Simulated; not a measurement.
## 27Al NMR of the central transition in AlHO2

Cell: a Materials Project structure (computed, not necessarily an observed phase) whose atoms were relaxed with PBE, the cell held.

```cif
data_AlHO2
_symmetry_space_group_name_H-M 'Pnma'
_symmetry_Int_Tables_number 62
_cell_length_a 9.3871
_cell_length_b 2.8380
_cell_length_c 4.3860
_cell_angle_alpha 90.000
_cell_angle_beta 90.000
_cell_angle_gamma 90.000
loop_
_atom_site_label
_atom_site_type_symbol
_atom_site_symmetry_multiplicity
_atom_site_Wyckoff_symbol
_atom_site_fract_x
_atom_site_fract_y
_atom_site_fract_z
Al Al 4 c 0.3573 0.2500 0.4497
H H 4 c 0.5931 0.2500 0.0855
O9 O 4 c 0.6962 0.2500 0.7997
O13 O 4 c 0.5553 0.2500 0.3027
```

One atom of each set is listed.

All values are calculated (DFT, PBE, plane waves and PAW, scalar-relativistic, 420 eV cutoff, Γ-centred 3×8×5 k-points, Fermi–Dirac smearing 0.02 eV), not measured.

27Al has I = 5/2 and Q = 146.6 mb (Pyykkö 2018); at 7.05 T its Larmor frequency is ν₀ = 78.3 MHz. Only the quadrupole interaction is simulated: positions count from each site's isotropic chemical shift, and J coupling is left out, as are shift anisotropy and dipolar coupling, which fast spinning averages.

Question: Give C_Q, η, the quadrupolar product P_Q = |C_Q|(1 + η²/3)^½, the second-order isotropic shift and the breadth of the pattern (fast magic-angle spinning) for each Al site.

Answer: 

| site | first shell | C_Q (MHz) | η | P_Q (MHz) | δ_QIS (ppm) | breadth (kHz) |
| --- | --- | --- | --- | --- | --- | --- |
| Al | 6 O at 1.86–1.97 Å | 2.51 | 0.66 | 2.69 | -7.09 | 1.28 |

δ_QIS = −(ν_Q²/30ν₀²)[I(I+1) − 3/4](1 + η²/3) × 10⁶ ppm with ν_Q = 3|C_Q|/[2I(2I−1)]; it falls as 1/B₀² in ppm, and the breadth as 1/B₀ in kHz.

At this cell the PBE pressure is 6 GPa, so with PBE the cell would grow if it were relaxed. The entry's cell may itself be off.

The relaxation (9 steps) took 56 s of wall time (56 s of CPU time) and 0.52 GiB at its peak, on 1 thread of Intel Xeon Platinum 8375C CPU @ 2.90GHz (Ice Lake) (x86_64; 16 cores open to the job, memory cap 2.5 GiB, no GPU), a shared host with a load of 0.4 a core.
